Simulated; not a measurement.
Two states of SiNi2O4

```
Ni Si O
1.0
     0.00000    4.00553    4.00553
     4.00553    0.00000    4.00553
     4.00553    4.00553    0.00000
Ni Si O
4 2 8
Direct
  0.50000 0.50000 0.50000
  0.00000 0.50000 0.50000
  0.50000 0.50000 0.00000
  0.50000 0.00000 0.50000
  0.12500 0.12500 0.12500
  0.87500 0.87500 0.87500
  0.24390 0.24390 0.24390
  0.23170 0.75610 0.75610
  0.24390 0.24390 0.76830
  0.75610 0.23170 0.75610
  0.76830 0.24390 0.24390
  0.75610 0.75610 0.75610
  0.24390 0.76830 0.24390
  0.75610 0.75610 0.23170
```

Level: PBE, with U_eff = 4.27 eV on Ni d (all-electron-ortho-atomic projectors); 420 eV; 5×5×5 Γ-centred mesh; fermi-dirac occupations (width 0.0117 eV); the program, fixed geometry.

State A: Ni1 up, Ni2 up, Ni3 up, Ni4 up (collinear spin). State B: Ni1 up, Ni2 up, Ni3 up, Ni4 down (collinear spin).

**Question.** Compare the two self-consistent states.

**Answer.** State A is lower by 1.7 meV an atom at zero smearing.

```tsv
state	free energy (meV/atom)	largest moment in a small sphere (μB)	net moment (μB/cell)	gap on mesh (eV)	pressure (GPa)	largest force (eV/Å)
A	0.0	1.66	8.00	2.72	11.6	0.11
B	1.7	1.67	4.00	2.71	11.6	0.11
```

Origin: a database entry at a rescaled volume. Caveats: atoms or cell far from equilibrium; gaps of Fe, Co and Ni magnets come out low on these datasets; an odd or shifted mesh can miss the band edges, so this level's true gap may be smaller.

Of two timed runs behind this (inputs of 14 atoms), the shorter took 2.2 min of wall time and the longer 5.1 min, on 2 threads (processor not recorded). The program was a development build.
